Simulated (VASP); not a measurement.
## Mg2Ge under changes of volume

One of the cells (22.053 Å³/atom); the others are scaled copies at fixed shape and fractional positions:

```
Ge Mg
1.0
     0.00000    3.21012    3.21012
     3.21012    0.00000    3.21012
     3.21012    3.21012    0.00000
Ge Mg
1 2
Cartesian
  0.0000 0.0000 0.0000
  4.8152 4.8152 4.8152
  1.6051 1.6051 1.6051
```

| Quantity | Value |
| --- | --- |
| Program | VASP 6.6.1 |
| Functional | PBEsol |
| Potentials or basis | VASP PAW PBE potentials, release 64 (Ge_d, Mg) |
| Cutoff | 520 eV |
| k mesh | 7 × 7 × 7 |
| Occupations | fermi-dirac, width 0.05 eV |
| Spin | no spin polarisation |

| volume (Å³/atom) | energy over the lowest point (meV/atom) | pressure (GPa) | gap on the mesh (eV) |
| --- | --- | --- | --- |
| 20.324 | 10.09 | 3.1 | 0.17 |
| 20.756 | 3.34 | 1.8 | 0.19 |
| 21.188 | 0.00 | 0.6 | 0.21 |
| 22.053 | 2.29 | -1.5 | 0.24 |
| 22.486 | ? | ? | ? |
| 22.918 | 14.66 | -3.1 | 0.27 |

What does the run at 22.486 Å³/atom give?

Energy over the lowest point 7.35 meV/atom; pressure -2.3 GPa; gap on the mesh 0.25 eV.

Worked out: A Birch-Murnaghan fit of order 3 (a polynomial in V^(-2/3)) to the other rows has its minimum at 21.44 Å³/atom with B0 = V·E''(V) = 53 GPa and B' = 4.1. It gives 7.35 meV/atom at 22.486 Å³/atom, against the run's 7.35, and -dE/dV = -2.3 GPa, against -2.3. A straight line through the other rows of the gap, of slope 0.824 eV per unit of ln V, gives 0.26 eV, against the run's 0.25.

Energies are extrapolated to zero smearing.

Caveats: the PAW data sets were made with another functional, which shifts forces and pressure a little; an odd mesh through Γ misses points on the zone boundary, where band edges often lie. Spin-orbit coupling on Ge is left out.

Cost: 6 timed runs behind this (PBEsol equation of state; inputs of 3 atoms) took 12 to 14 s of wall time each (median 13 s), on one MPI rank of Intel Xeon 6975P-C (Granite Rapids). Launch command: `mpirun -np 1 vasp_std > vasp.out`. The hosts were shared with other jobs.
